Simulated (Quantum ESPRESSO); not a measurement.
# MoPt (P-6m2) in Quantum ESPRESSO: reference runs

Reference runs on MoPt: the cell as given and a disturbed copy.

Program: Quantum ESPRESSO 7.5. These are calculated values, not measurements. Logs are shortened: lines on timing, memory, paths and dates and some standing lists are left out, and cuts for length are marked.

### 1 The structure

Symmetry: P-6m2, No. 187, hexagonal system. Conventional cell: a = 2.821 Å, b = 2.821 Å, c = 4.527 Å, α = 90.00°, β = 90.00°, γ = 120.00°. Pt (site symmetry -6m2) is surrounded by 6 Mo at 2.79 Å and 6 Pt at 2.82 Å. Mo (site symmetry -6m2) is surrounded by 6 Pt at 2.79 Å and 6 Mo at 2.82 Å.

The cell comes from a database or a generator and needn't be the stable form of this composition.

### 2 Single point, PBEsol

Input file pw.in:

```
&CONTROL
  calculation = 'scf'
  prefix = 'pwscf'
  outdir = './tmp'
  pseudo_dir = './pseudo'
  tprnfor = .true.
  tstress = .true.
  disk_io = 'low'
/
&SYSTEM
  ibrav = 0
  celldm(1) = 8
  nat = 2
  ntyp = 2
  ecutwfc = 45
  ecutrho = 360
  nbnd = 22
  occupations = 'smearing'
  smearing = 'fd'
  degauss = 0.00367493
/
&ELECTRONS
  conv_thr = 4d-10
  electron_maxstep = 120
  mixing_beta = 0.5
/
ATOMIC_SPECIES
Pt   195.0840 pt_pbesol_v1.4.uspp.F.UPF
Mo    95.9500 mo_pbesol_v1.uspp.F.UPF
CELL_PARAMETERS alat
  0.6664768127924   0.0000000000000   0.0000000000000
 -0.3332384063962   0.5771858508963   0.0000000000000
  0.0000000000000   0.0000000000000   1.0693695577600
ATOMIC_POSITIONS crystal
Pt     0.3333333333    0.6666666667    0.5000000000
Mo     0.6666666667    0.3333333333    0.0000000000
K_POINTS automatic
11 11 6 0 0 0
```

Input file pp_density.in:

```
&INPUTPP
  prefix = 'pwscf'
  outdir = './tmp'
  filplot = 'density.dat'
  plot_num = 0
/
&PLOT
  nfile = 1
  filepp(1) = 'density.dat'
  iflag = 3
  output_format = 6
  fileout = 'density.cube'
/
```

Input file pp_potential.in:

```
&INPUTPP
  prefix = 'pwscf'
  outdir = './tmp'
  filplot = 'potential.dat'
  plot_num = 11
/
&PLOT
  nfile = 1
  filepp(1) = 'potential.dat'
  iflag = 3
  output_format = 6
  fileout = 'potential.cube'
/
```

Potentials or basis: GBRV 1.5 PBEsol.

On the command line:

```
$ OMP_NUM_THREADS=1 mpirun -n 2 pw.x -nk 2 -in pw.in > pw.out
$ OMP_NUM_THREADS=1 mpirun -n 1 pp.x -in pp_density.in > pp_density.out
$ OMP_NUM_THREADS=1 mpirun -n 1 pp.x -in pp_potential.in > pp_potential.out
```

pw.out:

```text
This program is part of the open-source Quantum ESPRESSO suite
     for quantum simulation of materials; please cite
         "P. Giannozzi et al., J. Phys.:Condens. Matter 21 395502 (2009);
         "P. Giannozzi et al., J. Phys.:Condens. Matter 29 465901 (2017);
         "P. Giannozzi et al., J. Chem. Phys. 152 154105 (2020);
     in publications or presentations arising from this work. More details at

     Message from routine setup:
     using ibrav=0 with symmetry is DISCOURAGED, use correct ibrav instead

     K-points division:     npool     =       2
     Subspace diagonalization in iterative solution of the eigenvalue problem:
     a serial algorithm will be used

     G-vector sticks info
     --------------------
     sticks:   dense  smooth     PW     G-vecs:    dense   smooth      PW
     Sum         703     361    109                24237     8593    1545

     Using Slab Decomposition

     bravais-lattice index     =            0
     lattice parameter (alat)  =       8.0000  a.u.
     unit-cell volume          =     210.6195 (a.u.)^3
     number of atoms/cell      =            2
     number of atomic types    =            2
     number of electrons       =        30.00
     number of Kohn-Sham states=           22
     kinetic-energy cutoff     =      45.0000  Ry
     charge density cutoff     =     360.0000  Ry
     scf convergence threshold =      4.0E-10
     mixing beta               =       0.5000
     number of iterations used =            8  plain     mixing
     Exchange-correlation= SLA  PW   PSX  PSC
                           (   1   4  10   8   0   0   0)

     celldm(1)=   8.000000  celldm(2)=   0.000000  celldm(3)=   0.000000
     celldm(4)=   0.000000  celldm(5)=   0.000000  celldm(6)=   0.000000

     crystal axes: (cart. coord. in units of alat)
               a(1) = (   0.666477   0.000000   0.000000 )
               a(2) = (  -0.333238   0.577186   0.000000 )
               a(3) = (   0.000000   0.000000   1.069370 )

     reciprocal axes: (cart. coord. in units 2 pi/alat)
               b(1) = (  1.500427  0.866272 -0.000000 )
               b(2) = (  0.000000  1.732544  0.000000 )
               b(3) = (  0.000000 -0.000000  0.935130 )

     PseudoPot. # 1 for Pt read from file:
     pt_pbesol_v1.4.uspp.F.UPF
     Pseudo is Ultrasoft + core correction, Zval = 16.0
     Generated by new atomic code, or converted to UPF format
     Using radial grid of  985 points,  6 beta functions with:
                l(1) =   0
                l(2) =   0
                l(3) =   1
                l(4) =   1
                l(5) =   2
                l(6) =   2
     Q(r) pseudized with  8 coefficients,  rinner =    1.300   1.300   1.300
                                                       1.300   1.300

     PseudoPot. # 2 for Mo read from file:
     mo_pbesol_v1.uspp.F.UPF
     Pseudo is Ultrasoft + core correction, Zval = 14.0
     Generated by new atomic code, or converted to UPF format
     Using radial grid of  889 points,  6 beta functions with:
                l(1) =   0
                l(2) =   0
                l(3) =   1
                l(4) =   1
                l(5) =   2
                l(6) =   2
     Q(r) pseudized with  6 coefficients,  rinner =    1.000   1.000   1.000
                                                       1.000   1.000

     atomic species   valence    mass     pseudopotential
     Pt               16.00   195.08400     Pt( 1.00)
     Mo               14.00    95.95000     Mo( 1.00)

     12 Sym. Ops. (no inversion) found

   Cartesian axes

     site n.     atom                  positions (alat units)
         1        Pt     tau(   1) = (  -0.0000000   0.3847906   0.5346848  )
         2        Mo     tau(   2) = (   0.3332384   0.1923953   0.0000000  )

     number of k points=    64  Fermi-Dirac smearing, width (Ry)=  0.0037
                       cart. coord. in units 2pi/alat
        k(    1) = (   0.0000000   0.0000000   0.0000000), wk =   0.0027548
        k(    2) = (   0.0000000   0.0000000   0.1558551), wk =   0.0055096
        k(    3) = (   0.0000000   0.0000000   0.3117101), wk =   0.0055096
        k(    4) = (   0.0000000   0.0000000  -0.4675652), wk =   0.0027548
        k(    5) = (   0.0000000   0.1575040   0.0000000), wk =   0.0165289
        k(    6) = (   0.0000000   0.1575040   0.1558551), wk =   0.0330579
[... 56 lines left out ...]
        k(   63) = (   0.4092074   0.8662721   0.3117101), wk =   0.0330579
        k(   64) = (   0.4092074   0.8662721  -0.4675652), wk =   0.0165289

     Dense  grid:    24237 G-vectors     FFT dimensions: (  36,  36,  54)

     Smooth grid:     8593 G-vectors     FFT dimensions: (  24,  24,  40)

     Check: negative core charge=   -0.000001

     Initial potential from superposition of free atoms

     starting charge      29.4990, renormalised to      30.0000

     negative rho (up, down):  1.813E-01 0.000E+00
     Starting wfcs are   25 randomized atomic wfcs

     Self-consistent Calculation

     iteration #  1     ecut=    45.00 Ry     beta= 0.50
     Davidson diagonalization with overlap
     ethr =  1.00E-02,  avg # of iterations =  4.1

     negative rho (up, down):  1.658E-01 0.000E+00

     total energy              =    -347.63414598 Ry
     estimated scf accuracy    <       4.06738897 Ry

     iteration #  2     ecut=    45.00 Ry     beta= 0.50
     Davidson diagonalization with overlap
     ethr =  1.00E-02,  avg # of iterations =  2.3

     negative rho (up, down):  1.698E-01 0.000E+00

     total energy              =    -348.81155378 Ry
     estimated scf accuracy    <      13.21893577 Ry

     iteration #  3     ecut=    45.00 Ry     beta= 0.50
     Davidson diagonalization with overlap
     ethr =  1.00E-02,  avg # of iterations =  2.0

     negative rho (up, down):  1.716E-01 0.000E+00

     total energy              =    -349.78288533 Ry
     estimated scf accuracy    <       0.78829367 Ry

     iteration #  4     ecut=    45.00 Ry     beta= 0.50
     Davidson diagonalization with overlap
     ethr =  2.63E-03,  avg # of iterations =  1.8

     negative rho (up, down):  1.705E-01 0.000E+00

     total energy              =    -349.90338990 Ry
     estimated scf accuracy    <       0.09939858 Ry

     iteration #  5     ecut=    45.00 Ry     beta= 0.50
     Davidson diagonalization with overlap
     ethr =  3.31E-04,  avg # of iterations =  2.4

     negative rho (up, down):  1.710E-01 0.000E+00

     total energy              =    -349.91664511 Ry
     estimated scf accuracy    <       0.00603314 Ry
[... 28 lines left out ...]
     iteration #  9     ecut=    45.00 Ry     beta= 0.50
     Davidson diagonalization with overlap
     ethr =  5.17E-08,  avg # of iterations =  1.0

     negative rho (up, down):  1.709E-01 0.000E+00

     total energy              =    -349.91822756 Ry
     estimated scf accuracy    <       0.00000012 Ry

     iteration # 10     ecut=    45.00 Ry     beta= 0.50
     Davidson diagonalization with overlap
     ethr =  3.87E-10,  avg # of iterations =  4.0

     negative rho (up, down):  1.709E-01 0.000E+00

     total energy              =    -349.91822763 Ry
     estimated scf accuracy    <       0.00000005 Ry

     iteration # 11     ecut=    45.00 Ry     beta= 0.50
     Davidson diagonalization with overlap
     ethr =  1.71E-10,  avg # of iterations =  1.4

     negative rho (up, down):  1.709E-01 0.000E+00

     total energy              =    -349.91822764 Ry
     estimated scf accuracy    <       0.00000003 Ry

     iteration # 12     ecut=    45.00 Ry     beta= 0.50
     Davidson diagonalization with overlap
     ethr =  9.13E-11,  avg # of iterations =  1.0

     negative rho (up, down):  1.709E-01 0.000E+00

     End of self-consistent calculation

          k = 0.0000 0.0000 0.0000 (  1087 PWs)   bands (ev):

   -39.5535 -31.8370 -31.4809 -31.4809 -13.7429 -13.0299 -13.0299  12.2749
    15.2000  17.8012  17.8012  19.0908  19.1882  19.1882  20.8541  20.8541
    21.8055  23.6385  23.6385  29.8514  34.9496  37.0609

          k = 0.0000 0.0000 0.1559 (  1092 PWs)   bands (ev):

   -39.5541 -31.8349 -31.4809 -31.4809 -13.7512 -13.0301 -13.0301  12.5182
    15.3065  17.7580  17.7580  18.8652  19.1243  19.1243  21.0049  21.0187
    21.0187  23.6502  23.6502  31.0643  34.5400  37.0735

          k = 0.0000 0.0000 0.3117 (  1074 PWs)   bands (ev):

   -39.5553 -31.8307 -31.4808 -31.4808 -13.7677 -13.0303 -13.0303  13.0953
    15.6196  17.6895  17.6895  18.0958  18.9782  18.9782  19.8470  21.4001
    21.4001  23.6144  23.6144  33.4244  34.4468  36.0809

          k = 0.0000 0.0000-0.4676 (  1050 PWs)   bands (ev):

   -39.5559 -31.8287 -31.4808 -31.4808 -13.7758 -13.0303 -13.0303  13.4507
    15.9584  17.3507  17.6630  17.6630  18.9000  18.9000  19.4702  21.6246
    21.6246  23.5561  23.5561  34.3219  34.4956  37.3850

          k = 0.0000 0.1575 0.0000 (  1076 PWs)   bands (ev):

   -39.5415 -31.8338 -31.5046 -31.4868 -13.7320 -13.1147 -13.0491  12.5667
    15.4020  17.5969  18.0073  18.8125  19.0795  19.2851  20.6839  21.1115
    21.1896  23.6739  24.7082  29.8143  35.4960  37.4199

          k = 0.0000 0.1575 0.1559 (  1080 PWs)   bands (ev):

   -39.5421 -31.8318 -31.5046 -31.4868 -13.7395 -13.1146 -13.0493  12.8031
    15.5106  17.5752  17.9589  18.6647  18.9830  19.0639  20.7617  20.9821
    21.2382  23.6596  24.2531  31.0906  35.0775  37.4611

          k = 0.0000 0.1575 0.3117 (  1071 PWs)   bands (ev):

   -39.5432 -31.8280 -31.5047 -31.4867 -13.7545 -13.1145 -13.0495  13.3688
    15.8224  17.5212  17.8876  18.0133  18.4936  18.9869  20.2268  21.3486
    21.5732  23.5610  23.7411  33.5175  34.8852  36.4702

          k = 0.0000 0.1575-0.4676 (  1070 PWs)   bands (ev):

   -39.5438 -31.8261 -31.5047 -31.4867 -13.7619 -13.1144 -13.0497  13.7242
    16.1634  17.1738  17.6262  17.8621  18.3429  18.9325  19.9677  21.6145
    21.7929  23.4602  23.5277  34.5658  35.0313  37.5426
[... 307 lines left out ...]
          k = 0.4092 0.7088-0.4676 (  1066 PWs)   bands (ev):

   -39.3908 -31.7946 -31.7229 -31.6322 -13.8548 -13.5884 -13.5442  16.0412
    16.1282  16.8864  17.4264  17.6590  19.5447  20.5082  20.8819  22.0799
    23.8539  25.7312  28.1847  29.9594  32.0488  32.9522

          k = 0.4092 0.8663 0.0000 (  1060 PWs)   bands (ev):

   -39.3833 -31.7918 -31.7142 -31.6580 -13.8348 -13.6367 -13.5869  15.8580
    16.4147  16.9063  17.4406  17.4715  19.5985  20.6469  22.2250  22.8554
    23.0026  25.6736  27.3141  28.6161  33.7037  34.6505

          k = 0.4092 0.8663 0.1559 (  1070 PWs)   bands (ev):

   -39.3831 -31.7921 -31.7145 -31.6582 -13.8335 -13.6364 -13.5850  15.9406
    16.5024  16.8274  17.1199  17.6946  19.6061  20.6899  22.0682  22.4117
    23.0881  26.1424  27.4968  29.0396  32.8057  33.3468

          k = 0.4092 0.8663 0.3117 (  1072 PWs)   bands (ev):

   -39.3828 -31.7926 -31.7152 -31.6586 -13.8310 -13.6355 -13.5812  16.0632
    16.5756  16.8334  16.8878  17.8025  19.6260  20.7255  21.2908  21.9814
    23.5084  27.2704  27.5060  30.2560  31.0385  32.4117

          k = 0.4092 0.8663-0.4676 (  1058 PWs)   bands (ev):

   -39.3826 -31.7929 -31.7156 -31.6587 -13.8297 -13.6349 -13.5792  16.1949
    16.2961  16.8804  17.1126  17.7736  19.6641  20.4407  21.1577  21.8011
    23.7476  27.1865  28.9307  29.4018  31.1265  32.0684

     the Fermi energy is    21.5488 ev

!    total energy              =    -349.91822764 Ry
     estimated scf accuracy    <          4.9E-11 Ry
     smearing contrib. (-TS)   =      -0.00080716 Ry
     internal energy E=F+TS    =    -349.91742048 Ry

     The total energy is F=E-TS. E is the sum of the following terms:
     one-electron contribution =     -41.87023401 Ry
     hartree contribution      =      43.47114105 Ry
     xc contribution           =     -75.83081490 Ry
     ewald contribution        =    -275.68751261 Ry

     convergence has been achieved in  12 iterations

     negative rho (up, down):  1.709E-01 0.000E+00

     Forces acting on atoms (cartesian axes, Ry/au):

     atom    1 type  1   force =     0.00000000    0.00000000    0.00000000
     atom    2 type  2   force =     0.00000000    0.00000000    0.00000000

     Total force =     0.000000     Total SCF correction =     0.000000

     Computing stress (Cartesian axis) and pressure

     negative rho (up, down):  1.709E-01 0.000E+00
          total   stress  (Ry/bohr**3)                   (kbar)     P=     -118.59
  -0.00082179  -0.00000000  -0.00000000         -120.89       -0.00       -0.00
  -0.00000000  -0.00082179  -0.00000000           -0.00     -120.89       -0.00
  -0.00000000  -0.00000000  -0.00077490           -0.00       -0.00     -113.99

=------------------------------------------------------------------------------=
   JOB DONE.
=------------------------------------------------------------------------------=
```

It took 16 s on 2 MPI ranks of Arm Neoverse V2, shared host; peak memory 0.2 GiB.

What came out:

- Free energy: -4760.8800 eV
- Pressure: -11.9 GPa
- Band gap on the k mesh: none (metal or under the smearing width)

The run has no spin-orbit coupling, so splittings on Pt are missing.

### 3 Single point, PBEsol (atoms moved at random, drawn with an rms of 0.05 Å)

Input file pw.in:

```
&CONTROL
  calculation = 'scf'
  prefix = 'pwscf'
  outdir = './tmp'
  pseudo_dir = './pseudo'
  tprnfor = .true.
  tstress = .true.
  disk_io = 'nowf'
/
&SYSTEM
  ibrav = 0
  nat = 2
  ntyp = 2
  ecutwfc = 45
  ecutrho = 360
  nbnd = 22
  occupations = 'smearing'
  smearing = 'fd'
  degauss = 0.00367493
/
&ELECTRONS
  conv_thr = 4d-10
  electron_maxstep = 120
  mixing_beta = 0.5
/
ATOMIC_SPECIES
Pt   195.0840 pt_pbesol_v1.4.uspp.F.UPF
Mo    95.9500 mo_pbesol_v1.uspp.F.UPF
CELL_PARAMETERS angstrom
   2.8214747274    0.0000000000    0.0000000000
  -1.4107373637    2.4434687900    0.0000000000
   0.0000000000    0.0000000000    4.5270880000
ATOMIC_POSITIONS crystal
Pt     0.3404680000    0.6703030000    0.5035020000
Mo     0.6774210000    0.3310040000    0.0131400000
K_POINTS automatic
11 11 6 0 0 0
```

Potentials or basis: GBRV 1.5 PBEsol.

On the command line:

```
$ OMP_NUM_THREADS=1 mpirun -n 2 pw.x -nk 2 -in pw.in > pw.out
```

Wall time 63 s (2 MPI ranks of Arm Neoverse V2, shared host); peak memory 0.3 GiB.

Results (log left out):

* Free energy: -4760.8702 eV
* Pressure: -11.6 GPa
* Largest force: 0.408 eV/Å
* Band gap on the k mesh: none (metal or under the smearing width)

Forces on the atoms (eV/Å):
```
Pt   0.091 -0.071  0.392
Mo  -0.091  0.071 -0.392
```

Stress tensor (GPa, compression positive):
```
-12.10   0.23   0.10
  0.23 -11.74  -0.08
  0.10  -0.08 -10.91
```

Levels at points of the mesh, in eV from the Fermi level:
```
            k point  band 11  band 12  band 13  band 14  band 15  band 16  band 17  band 18  band 19  band 20
 (0.00, 0.00, 0.00)    -3.76    -2.46    -2.41    -2.34    -0.69    -0.68     0.27     2.05     2.14     8.28
(0.00, 0.00, -0.50)    -3.90    -3.89    -2.67    -2.65    -2.06     0.06     0.10     1.99     2.03    12.63
```
